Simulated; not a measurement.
# BiSe: a single-point run

The task is a single point on BiSe that gives the gradients at the nuclei.

Computed with an electronic-structure code (DFT, PBE, plane-wave PAW, default files, scalar-relativistic, unless a step's input says otherwise).

## Step 1: The structure to begin with

The structure is cubic, space group Fm-3m (No. 225). Conventional cell: a = 5.990 Å, b = 5.990 Å, c = 5.990 Å, α = 90.00°, β = 90.00°, γ = 90.00°. Bi (site symmetry m-3m) has 6 Se at 3.00 Å as nearest neighbours. Se (site symmetry m-3m) is surrounded by 6 Bi at 3.00 Å.

Structure file:

```cif
data_structure
_symmetry_space_group_name_H-M 'Fm-3m'
_symmetry_Int_Tables_number 225
_cell_length_a 5.9900
_cell_length_b 5.9900
_cell_length_c 5.9900
_cell_angle_alpha 90.000
_cell_angle_beta 90.000
_cell_angle_gamma 90.000
_cell_volume 214.92
loop_
_atom_site_label
_atom_site_type_symbol
_atom_site_symmetry_multiplicity
_atom_site_Wyckoff_symbol
_atom_site_fract_x
_atom_site_fract_y
_atom_site_fract_z
_atom_site_occupancy
Bi1 Bi 4 a 0.00000 0.00000 0.00000 1
Se1 Se 4 b 0.50000 0.00000 0.00000 1
```

## Step 2: Running it

input.yaml reads:

```yaml
crystal:
  lattice:
    - [0.0, 2.995, 2.995]
    - [2.995, 0.0, 2.995]
    - [2.995, 2.995, 0.0]
  atoms:
    - { symbol: Bi, position: [0.0, 0.0, 0.0] }
    - { symbol: Se, position: [0.5, 0.5, 0.5] }
kpoints:
  mp_grid: { grid: [13, 13, 13] }
scf:
  occupations: { method: fermi_dirac, width: 0.05 }
  mixing: { algorithm: broyden, beta: 1.0, ndim: 1, preconditioner: none }
  max_iter: 50
hamiltonian:
  xc: pbe
  pseudopotentials: { kind: paw }
output:
  forces: true
  stress: true
  populations: true
  efg: { quadrupole_moments_barn: { Bi: -0.516 }, contact_densities: true }
```

The run is started by

```sh
> dft run input.yaml --threads 1 --pin off --max-ram 3072MiB --backend cpu --events-out ev --progress --plain --runs-dir out
```

Q: Will this input give a usable result? If not, why, and what should change?

The program finished normally, with warnings (gradients without spin orbit). That alone doesn't make the input a sound one.

In the input, scf.mixing.algorithm is broyden; scf.mixing.beta is 1.0; scf.mixing.ndim is 1; scf.mixing.preconditioner is none. The risk: mixing too aggressive. Here it converged all the same; such a setting changes the road, not the converged state. Several mixing settings were changed at once, so this run can't tell how much each is to blame.

Run again and compare: delete scf.mixing.algorithm, scf.mixing.beta, scf.mixing.ndim and scf.mixing.preconditioner (the default then holds).

Cost: of two timed runs behind this (inputs of 2 atoms), the shorter needed 4.5 s of wall time and the longer 4.7 s, on one thread of Intel Xeon 6975P-C (Granite Rapids). The hosts were shared, and the program was a development build.
